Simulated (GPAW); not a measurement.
Write an ASE script for GPAW 26.7.0 that does the following.

- Task: band structure
- Functional: r2SCAN
- Potentials or basis: GPAW PAW data sets (gpaw-data 1.2.1)
- Cutoff: 800 eV
- Basis: pw
- k mesh: 9 × 9 × 9
- Occupations: fermi-dirac, width 0.05 eV
- Spin: no spin polarisation
- Maxiter: 150
- Band path: GXWKGLUWLK,UX
- Band points: 100

The system is YN.

```
CELL_PARAMETERS angstrom
0.00000 2.43850 2.43850
2.43850 0.00000 2.43850
2.43850 2.43850 0.00000
ATOMIC_POSITIONS crystal
Y 0.00000 0.00000 0.00000
N 0.50000 0.50000 0.50000
```

These files were run (other wordings do the same):

run.py

```python
from ase import Atoms
from ase.dft.bandgap import bandgap
from ase.io import write
from ase.units import GPa
from gpaw import GPAW, PW

atoms = Atoms(['Y', 'N'],
              cell=[[0.0, 2.4385, 2.4385],
                    [2.4385, 0.0, 2.4385],
                    [2.4385, 2.4385, 0.0]],
              scaled_positions=[[0.0, 0.0, 0.0],
                                [0.5, 0.5, 0.5]],
              pbc=True)

calc = GPAW(mode=PW(800),
            xc='MGGA_X_R2SCAN+MGGA_C_R2SCAN',
            kpts={'size': (9, 9, 9), 'gamma': True},
            occupations={'name': 'fermi-dirac', 'width': 0.05},
            nbands=18,
            convergence={'density': 1e-05, 'energy': 1e-05},
            maxiter=150,
            txt='gpaw.txt')
atoms.calc = calc
energy = atoms.get_potential_energy()
forces = atoms.get_forces()
stress = atoms.get_stress()
calc.write('gs.gpw')
write('result.traj', atoms)
print(f'Energy: {energy:.6f} eV')
print('Forces (eV/A):')
print(forces.round(4))
print('Stress (GPa):', (stress / GPa).round(3))
print('Fermi level:', round(calc.get_fermi_level(), 4), 'eV')
print(f'Gap: {bandgap(calc)[0]:.4f} eV, direct: {bandgap(calc, direct=True)[0]:.4f} eV')

path = atoms.cell.bandpath('GXWKGLUWLK,UX', npoints=100, eps=1e-4)
bs_calc = calc.fixed_density(kpts=path, symmetry='off', nbands=27,
                             convergence={'bands': 'CBM+6.0', 'eigenstates': 1e-6}, txt='bands.txt')
bs = bs_calc.band_structure()
bs.write('bs.json')
print(f'Gap on the path: {bandgap(bs_calc)[0]:.4f} eV')
```

Potentials or basis: GPAW PAW data sets (gpaw-data 1.2.1), pw.

The run is started by

```sh
$ OMP_NUM_THREADS=1 python run.py
```

It gave:

* Pressure: 1.2 GPa
* Band gap on the k mesh: 0.64 eV, indirect (least direct gap 1.05 eV)
* Band gap along the path: 0.58 eV, indirect (least direct gap 0.97 eV)

Caveat: the PAW data sets were made with another functional, which shifts forces and pressure a little.

Run time: 2.1 min on 1 thread of Arm Neoverse V2 (shared host), peak memory 0.41 GiB.
